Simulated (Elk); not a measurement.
**Semilocal against TB-mBJ bands of SnO (P4/nmm)**

```xyz
4
Lattice="3.7986 0.0000 0.0000 0.0000 3.7986 0.0000 0.0000 0.0000 4.8408" Properties=species:S:1:pos:R:3 pbc="T T T"
Sn    1.8993    0.0000    1.1468
Sn    0.0000    1.8993    3.6940
O     0.0000    0.0000    0.0000
O     1.8993    1.8993    0.0000
```

The conventional cell has a = 3.799 Å, b = 3.799 Å, c = 4.841 Å, α = 90.00°, β = 90.00°, γ = 90.00°. Sn (atom 1) has 4 O at 2.22 Å as nearest neighbours. O (atom 3) has 4 Sn at 2.22 Å as nearest neighbours.

Level of theory, where no other is named: PBEsol, all-electron APW+lo in Elk 11.2.3 with local patches, scalar-relativistic. k mesh 6×6×4, Fermi-Dirac smearing of 0.027 eV, RKmax 7.5. Cell and positions are as listed in the database, not relaxed.

(1) The PBEsol gap on a 10×10×8 mesh is 0.046 eV. What does the TB-mBJ potential give (8×8×6 mesh)?

(2) How do the optical peaks compare (independent particles; heights depend on the line widths given, and the highest peak can be another feature in each run)?

Answers

(1) 0.113 eV with c = 1.287; the least direct gap is 2.276 eV.

(2) PBEsol:

| Property | Result |
| --- | --- |
| Window top | 20 eV |
| Line width | 0.1361 eV |
| Further gaussian width | 0.3 eV |
| Highest eps2 peak energy x | 3.085 eV |
| Highest eps2 peak height x | 12.05 |
| Highest loss peak energy z | 15.4 eV |
| Highest loss peak height z | 1.306 |
| Highest eps2 peak energy z | 4.433 eV |
| Highest eps2 peak height z | 10.88 |

TB-mBJ:

| Property | Result |
| --- | --- |
| Window top | 20 eV |
| Line width | 0.1361 eV |
| Further gaussian width | 0.3 eV |
| Highest eps2 peak energy x | 3.433 eV |
| Highest eps2 peak height x | 11.58 |
| Highest loss peak energy z | 15.92 eV |
| Highest loss peak height z | 1.435 |
| Highest eps2 peak energy z | 5.102 eV |
| Highest eps2 peak height z | 9.179 |

Limits of these numbers: no spin-orbit coupling on heavy atoms; TB-mBJ has no energy functional, levels alone carry meaning; semilocal gaps are low, and what follows the gap (onsets, screening, light masses) shifts with it; this read-out of Elk was held against a second program or published values on a few crystals only; spectra summed at the mesh points alone.

Timing: 5 timed runs behind this (inputs of 4 atoms) needed 2.3 to 20 s of wall time each (median 12 s), on 2 threads of Intel Xeon 6975P-C (Granite Rapids). Launch command: `OMP_NUM_THREADS=2 elk`. The hosts were shared with other jobs, which can slow a run.
